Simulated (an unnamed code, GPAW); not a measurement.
GaP: PBE in single-zeta orbitals, run from Python

These are simulated results from GPAW 26.7.0, not measurements. The cell began as a database structure and was relaxed with r2SCAN in plane waves (unnamed code). All runs are without spin polarisation.

The symmetry is P6_3mc (No. 186, hexagonal); conventional cell a = 3.842 Å, c = 6.337 Å, 20.25 Å³ an atom. Ga has 4 P at 2.36–2.37 Å; P has 4 Ga at 2.36–2.37 Å.

The basis is minimal: single zeta, one radial function for each shell that the log's basis lists. It describes the filled bands fairly and the empty ones poorly.

run.py reads:

```python
import json
from ase import Atoms
from gpaw import GPAW, PW, FermiDirac

atoms = Atoms(['Ga', 'Ga', 'P', 'P'],
              cell=[[3.842119, 0.0, 0.0], [-1.92106, 3.327373, 0.0], [0.0, 0.0, 6.336962]],
              scaled_positions=[[0.666667, 0.333333, 0.50009], [0.333333, 0.666667, 9e-05], [0.666667, 0.333333, 0.87391], [0.333333, 0.666667, 0.37391]],
              pbc=True)
calc = GPAW(mode='lcao', basis='sz(dzp)', h=0.2, xc='PBE', kpts={'size': (6, 6, 4), 'gamma': True},
            occupations=FermiDirac(0.02), maxiter=100, legacy_gpaw=True, txt='gpaw.txt')
atoms.calc = calc
res = {'energy': atoms.get_potential_energy(force_consistent=True)}
res['electrons'] = calc.get_number_of_electrons()
res['k'] = calc.get_ibz_k_points().tolist()
res['levels'] = [calc.get_eigenvalues(kpt=i).tolist() for i in range(len(res['k']))]
points = [[0.0, 0.0, 0.0], [0.5, 0.0, 0.0], [0.333333, 0.333333, 0.0], [0.0, 0.0, 0.5], [0.5, 0.0, 0.5], [0.333333, 0.333333, 0.5]]
bands = calc.fixed_density(kpts=points, symmetry='off', txt='bands.txt')
res['points'] = [bands.get_eigenvalues(kpt=i).tolist() for i in range(len(points))]
json.dump(res, open('results.json', 'w'))
print('free energy (eV):', round(res['energy'], 5))
```

Command: `python run.py`.

The log gpaw.txt, trimmed of paths, versions and times, then the last line on the terminal. An iter line gives the energy in eV and the logarithms of the changes of orbitals (plane waves alone) and density (c: converged):

```
___ ___ ___ _ _ _
 |   |   |_  | | | |

 | | | | | . | | | |

 |__ |  _|___|_____|  26.7.0
 |___|_|

Input parameters:
  basis: sz(dzp)
  h: 0.2
  kpts: {gamma: True,
         size: (6, 6, 4)}
  maxiter: 100
  mode: lcao
  occupations: {fixmagmom: False,
                name: fermi-dirac,
                width: 0.02}
  xc: PBE

System changes: positions, numbers, cell, pbc, initial_charges, initial_magmoms

Initialize ...

species:
  Ga:
    name:    Gallium
    Z:       31.0
    valence: 3
    core:    28
    charge:  0.0  # [|e|]
    compensation charges:
      type: gauss
      rc: 0.37  # [Å]
      lmax: 2
    cutoffs:
      filter: 2.06  # [Å]
      core: 4.17  # [Å]
    projectors
    | kind |    occ | energy [eV] | rcut [Å] |

    |------|--------|-------------|----------|

    |   4s |  2.000 |      -8.945 |    1.164 |

    |   4p |  1.000 |      -2.580 |    1.164 |

    |    s |        |      18.266 |    1.164 |

    |    p |        |      24.631 |    1.164 |

    |    d |        |       0.000 |    1.164 |

    LCAO basis set for Ga:
      Name: sz(dzp)
      Number of radial functions: 2
      Number of spherical harmonics: 4
        l=0, rc=7.2656 Bohr: 4s-sz confined orbital
        l=1, rc=10.3438 Bohr: 4p-sz confined orbital
      Number of RI-basis functions 0

  P:
    name:    Phosphorus
    Z:       15.0
    valence: 5
    core:    10
    charge:  0.0  # [|e|]
    compensation charges:
      type: gauss
      rc: 0.30  # [Å]
      lmax: 2
    cutoffs:
      filter: 1.69  # [Å]
      core: 1.81  # [Å]
    projectors
    | kind |    occ | energy [eV] | rcut [Å] |

    |------|--------|-------------|----------|

    |   3s |  2.000 |     -13.968 |    0.953 |

    |   3p |  3.000 |      -5.506 |    0.953 |

    |    s |        |      13.244 |    0.953 |

    |    p |        |      21.705 |    0.953 |

    |    d |        |       0.000 |    0.953 |

    LCAO basis set for P:
      Name: sz(dzp)
      Number of radial functions: 2
      Number of spherical harmonics: 4
        l=0, rc=6.0938 Bohr: 3s-sz confined orbital
        l=1, rc=7.7031 Bohr: 3p-sz confined orbital
      Number of RI-basis functions 0

Reference energy: -124375.170375  # eV

Spin-paired calculation

Convergence criteria:
 Maximum [total energy] change in last 3 cyles: 0.0005 eV / valence electron
 Maximum integral of absolute [dens]ity change: 0.0001 electrons / valence electron
 Maximum integral of absolute [eigenst]ate change: 4e-08 eV^2 / valence electron
 Maximum number of scf [iter]ations: 100
 (Square brackets indicate name in SCF output, whereas a 'c' in
 the SCF output indicates the quantity has converged.)

Symmetries present (total): 1

  ( 1  0  0)
  ( 0  1  0)
  ( 0  0  1)

144 k-points: 6 x 6 x 4 Monkhorst-Pack grid + [1/12,1/12,1/8]
76 k-points in the irreducible part of the Brillouin zone
       k-points in crystal coordinates                weights
   0:     0.00000000    0.00000000    0.00000000          1/144
   1:     0.00000000    0.00000000    0.25000000          2/144
   2:     0.00000000    0.00000000    0.50000000          1/144
   3:     0.00000000    0.16666667   -0.25000000          2/144
   4:     0.00000000    0.16666667    0.00000000          2/144
   5:     0.00000000    0.16666667    0.25000000          2/144
   6:     0.00000000    0.16666667    0.50000000          2/144
   7:     0.00000000    0.33333333   -0.25000000          2/144
   8:     0.00000000    0.33333333    0.00000000          2/144
   9:     0.00000000    0.33333333    0.25000000          2/144
          ...
  75:     0.50000000    0.50000000    0.50000000          1/144

Wave functions: LCAO
  Diagonalizer: Serial LAPACK
  Atomic Correction: dense with blas
  Data-type: complex

Occupation numbers: Fermi-Dirac:
  width: 0.0200  # eV

Eigensolver
   LCAO using direct dense diagonalizer

Densities:
  Coarse grid: 16*16*32 grid
  Fine grid: 32*32*64 grid
  Total Charge: 0.000000

Density mixing:
  Method: separate
  Backend: msr1
  Linear mixing parameter: 0.05
  old densities: 10
  Width of damping distribution: 1.1
  Damping of long wavelength oscillations: 20

Hamiltonian:
  XC and Coulomb potentials evaluated on a 32*32*64 grid
  Using the PBE Exchange-Correlation functional
  Interpolation: tri-quintic (5. degree polynomial)
  Poisson solver: FastPoissonSolver using
    Stencil: 8*3+1=25 point O(h^6) finite-difference Laplacian
    FFT axes: [np.int64(0), np.int64(1), np.int64(2)]
    FST axes: []

XC parameters: PBE with 2 nearest neighbor stencil

Total number of cores used: 1

Number of atoms: 4
Number of atomic orbitals: 16
Number of bands in calculation: 14
Number of valence electrons: 16
Bands to converge: occupied
Positions:
   0 Ga     1.921061    1.109123    3.169051    ( 0.0000,  0.0000,  0.0000)
   1 Ga    -0.000002    2.218250    0.000570    ( 0.0000,  0.0000,  0.0000)
   2 P      1.921061    1.109123    5.537934    ( 0.0000,  0.0000,  0.0000)
   3 P     -0.000002    2.218250    2.369453    ( 0.0000,  0.0000,  0.0000)

Unit cell:
           periodic     x           y           z      points  spacing
  1. axis:    yes    3.842119    0.000000    0.000000    16     0.2080
  2. axis:    yes   -1.921060    3.327373    0.000000    16     0.2080
  3. axis:    yes    0.000000    0.000000    6.336962    32     0.1980

  Lengths:   3.842119   3.842120   6.336962
  Angles:   90.000000  90.000000 120.000004

Effective grid spacing dv^(1/3) = 0.2146

iter:   1   -16.426037        c
iter:   2   -16.389159        c -0.93
iter:   3   -16.230211        c -0.96
iter:   4   -16.227071        c -1.75
iter:   5   -16.226657c       c -2.24
iter:   6   -16.226651c       c -3.35
iter:   7   -16.226650c       c -3.73
iter:   8   -16.226650c       c -4.99c

Converged after 8 iterations.

Energy contributions relative to reference atoms: (reference = -124375.170375)

Kinetic:        +38.948551
Potential:      -33.486269
External:        +0.000000
XC:             -21.841527
Entropy (-ST):   +0.000000
Local:           +0.152594
SIC:             +0.000000
--------------------------
Free energy:    -16.226650
Extrapolated:   -16.226650

Showing only first 2 kpts
 Kpt  Band  Eigenvalues  Occupancy
  0     6      4.86970    2.00000
  0     7      4.86992    2.00000
  0     8      6.70720    0.00000
  0     9      6.82684    0.00000

  1     6      4.64172    2.00000
  1     7      4.64199    2.00000
  1     8      7.00656    0.00000
  1     9      7.69940    0.00000

Fermi level: 5.73859

Gap: 1.837 eV
Transition (v -> c):
  (s=0, k=0, n=7, [0.00, 0.00, 0.00]) -> (s=0, k=0, n=8, [0.00, 0.00, 0.00])
No difference between direct/indirect transitions

free energy (eV): -16.22665
```

The gap in the log is over the mesh alone; results.json adds the listed points. PBE in single-zeta orbitals gives a gap of 1.84 eV. On the same cell, plane-wave PBE (unnamed code, 12×12×4 k points and the special points) gives a gap of 1.37 eV and r2SCAN a gap of 1.74 eV; on shared hosts these took about 14 and 26 core-seconds on the 4-atom cell. Semilocal gaps usually lie below measured ones.
